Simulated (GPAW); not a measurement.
Crystal: Ni.

```
CELL_PARAMETERS angstrom
0.00000 1.73757 1.73757
1.73757 0.00000 1.73757
1.73757 1.73757 0.00000
ATOMIC_POSITIONS crystal
Ni 0.00000 0.00000 0.00000
```

```yaml
Program: GPAW 26.7.0
Task: relaxation of cell and atoms
Functional: PBEsol
Dispersion: D3
Potentials_or_basis: PAW data sets generated in the run's folder for this functional
Cutoff: 600 eV
Basis: pw
k_mesh: 13 × 13 × 13
Occupations: fermi-dirac, width 0.05 eV
Spin: collinear spin, ferromagnetic start
Starting_moments: "[1.0] μB"
```

At the start: pressure -5.8 GPa; volume 10.49 Å³/atom.

Q: Where does the relaxation end?

A: Over 3 steps the energy falls by 4.8 meV/atom and the volume is 10.24 Å³/atom (-2.4 %); space group Fm-3m (No. 225, to 0.05 Å); moment 0.63 μB per cell.

The path:
| step | energy change (eV) | largest force (eV/Å) | pressure (GPa) | volume (Å³) |
| --- | --- | --- | --- | --- |
| 1 | 0.0000 | 0.0000 | -5.77 | 10.49 |
| 2 | -0.0042 | 0.0000 | -2.03 | 10.32 |
| 3 | -0.0048 | 0.0000 | 0.08 | 10.24 |

Final structure:
```cif
data_structure
_symmetry_space_group_name_H-M 'P 1'
_symmetry_Int_Tables_number 1
_cell_length_a 2.4371
_cell_length_b 2.4371
_cell_length_c 2.4371
_cell_angle_alpha 60.000
_cell_angle_beta 60.000
_cell_angle_gamma 60.000
_cell_volume 10.24
loop_
_atom_site_label
_atom_site_type_symbol
_atom_site_fract_x
_atom_site_fract_y
_atom_site_fract_z
_atom_site_occupancy
Ni1 Ni 0.00000 0.00000 0.00000 1
```

Caveat: each step starts from the last one's moments, so a moment once lost doesn't come back; the stock nickel data set gives pressures a few GPa off other programs; the real-space grid changes only in steps as the cell moves; pairwise dispersion overbinds metals, which lowers pressure and volume.

Cost: the PBEsol+D3 cell relaxation behind this needed 33 s of wall time on one thread of AMD EPYC 9R45 (Zen 5). The host was shared with other jobs, which can slow a run.
